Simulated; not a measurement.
**AlGaN₂: the gap under strain**

AlGaN₂, P3m1, a = 3.143 Å, c = 5.093 Å. The structure is a Materials Project entry; whether it is the stable form wasn't checked. The program: r2SCAN, PAW, 500 eV, Γ-centred 12×12×6 mesh on 4 atoms, Gaussian smearing 0.02 eV; no spin polarisation. Series: equal strain along all axes, cell held, atoms relaxed; x is the strain in per cent. The gap is sought over the whole zone.

| x (%) | gap y (eV) |
| --- | --- |
| -6.0 | ? |
| -4.0 | 4.325 |
| -2.0 | 3.855 |
| 0.0 | 3.395 |
| 2.0 | 2.949 |
| 4.0 | 2.518 |
| 6.0 | 2.103 |

Problem. Fit y = E0 + c1 x + c2 x² to the other rows, give the deformation potential for this strain, and predict the missing gap.

Solution. Least squares on the rows shown. y = 3.3946 − 0.22588 x + 0.0017455 x². The deformation potential is 100 c1 = -22.59 eV per unit strain of each axis, or a third of that, -7.53 eV, as the usual dE_g/d ln V. At x = -6.0 the fit asked for gives 4.813 eV. The run gave 4.805 eV, so the fit is 0.008 eV too high, 0.3 % of the span of the series, against an rms of 0.001 eV on the fitted rows. The row lies outside the fitted range. With a term in x³ added, a fit to the same known rows predicts 4.805 eV, so most of the miss is curvature that the known rows already hold.

Semilocal functionals give gaps under the measured ones; changes of the gap mostly carry over better.

Time and hardware: 14 of the runs behind this (inputs of 4 atoms) took 16 to 77 s of wall time each (median 30 s), on one thread of Arm Neoverse V1. Among them: r2SCAN single point, 16 s; r2SCAN relaxation (6 runs), 50 to 77 s each. The times give a sense of scale, and aren't a controlled comparison. The hosts were shared, so the times are rough. The program was a development build.
